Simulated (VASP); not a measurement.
CoH, 2 atoms in the cell. It takes space group Fm-3m (No. 225, cubic). The conventional cell has a = 3.686 Å, b = 3.686 Å, c = 3.686 Å, α = 90.00°, β = 90.00°, γ = 90.00°. Co (site symmetry m-3m) is surrounded by 6 H at 1.84 Å. H (site symmetry m-3m) has 6 Co at 1.84 Å as nearest neighbours. The cell comes from a database or a generator and needn't be the stable form of this composition.

* Program: VASP 6.6.1
* Task: single point
* Functional: PBE
* Potentials or basis: VASP PAW PBE potentials, release 64 (Co, H)
* Cutoff: 520 eV
* k mesh: 15 × 15 × 15
* Occupations: gaussian, width 0.02 eV
* Spin: collinear spin, typed start
* Starting moments: [2.0, 0.0] μB
* Dipole correction: no
* Further INCAR settings: ALGO = Normal; EDIFF = 1e-06; NBANDS = 16

Potentials or basis: VASP PAW PBE potentials, release 64 (Co, H).

The run is started by

```console
$ cat potpaw_PBE.64/Co/POTCAR potpaw_PBE.64/H/POTCAR > POTCAR
$ mpirun -np 1 vasp_std > vasp.out
```

Hardware: 1 thread of Intel(R) Xeon(R) 6975P-C (Granite Rapids), with other jobs on the host.

Task: Estimate the wall time of this run.

Result: It took 21 s on 1 thread of Intel(R) Xeon(R) 6975P-C (Granite Rapids), on a shared host, peak memory 0.16 GiB. Counts: scf iterations 13, k points 120.
